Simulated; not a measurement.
**Density of states of TlF**

```cif
data_structure
_symmetry_space_group_name_H-M 'P 1'
_symmetry_Int_Tables_number 1
_cell_length_a 3.7828
_cell_length_b 3.7828
_cell_length_c 6.1231
_cell_angle_alpha 90.000
_cell_angle_beta 90.000
_cell_angle_gamma 90.000
_cell_volume 87.62
loop_
_atom_site_label
_atom_site_type_symbol
_atom_site_fract_x
_atom_site_fract_y
_atom_site_fract_z
_atom_site_occupancy
Tl1 Tl 0.50000 0.00000 0.25390 1
Tl2 Tl 0.00000 0.50000 0.74610 1
F1 F 0.50000 0.00000 0.85740 1
F2 F 0.00000 0.50000 0.14260 1
```

The runs use the primitive cell with vectors (3.783, 0.000, 0.000), (0.000, 3.783, 0.000), (0.000, 0.000, 6.123) Å, to which the k mesh refers.

The geometry is COD entry 1520825, unchecked; take it as a test cell.

No spin–orbit coupling, which matters for the heavy atoms here.

Theory: DFT, LDA, all-electron LAPW, scalar-relativistic.

Numerical set-up: a Γ-centred 7×7×5 k mesh, Fermi–Dirac smearing of 0.03 eV, basis error target 0.5 meV/atom, no spin polarisation.

Task: Where is the centre of the filled Tl 5d states between -13 eV and the top of the filled states?

Result: -8.61 eV from the valence-band top.

Task: Tabulate the density of states.

Result: States per eV and cell, averaged over 0.4 eV, from -5.3 to 3.7 eV, with energies (bin centres) from the valence-band top; empty bins are left out. The partial columns, the largest 5 alone, are projections on Löwdin-orthogonalised atomic shells (those that the program's projection atoms carry: the occupied ones and, for some elements, an empty d or f shell; other empty shells have no column), summed over atoms of an element. Weights on diffuse s and p shells depend on that basis and aren't pure angular character.
```tsv
E (eV)	total	F 2p	Tl 6s	Tl 6p	Tl 5d	F 2s
-5.2	0.01	0.00	0.00	0.00	0.00	0.00
-4.8	1.16	0.35	0.65	0.14	0.01	0.01
-4.4	3.42	1.32	1.72	0.29	0.04	0.04
-4.0	3.83	1.72	1.69	0.31	0.04	0.06
-3.6	1.37	0.65	0.53	0.14	0.01	0.02
-3.2	0.36	0.23	0.08	0.04	0.00	0.00
-2.8	1.56	1.25	0.01	0.26	0.03	0.00
-2.4	6.00	5.04	0.10	0.73	0.09	0.01
-2.0	8.38	7.69	0.07	0.45	0.12	0.01
-1.6	4.31	4.10	0.04	0.07	0.07	0.00
-1.2	0.86	0.67	0.11	0.06	0.01	0.01
-0.8	2.20	1.24	0.70	0.22	0.01	0.01
-0.4	3.37	1.63	1.39	0.31	0.01	0.01
0.0	3.18	1.48	1.50	0.18	0.01	0.00
2.8	0.03	0.00	0.00	0.02	0.00	0.00
3.2	0.29	0.02	0.00	0.24	0.00	0.02
3.6	0.77	0.06	0.04	0.61	0.00	0.04
```

Timing: the run behind this (4 atoms in its input) needed 2.3 min (wall time) on one thread of Arm Neoverse V1, with a peak memory of 0.54 GiB. Command: `dft run input.yaml --threads 1 --pin off --max-ram 4096MiB --backend cpu --events-out ev --progress --plain --runs-dir out`. The host was shared, so the time is rough. The program was a development build.
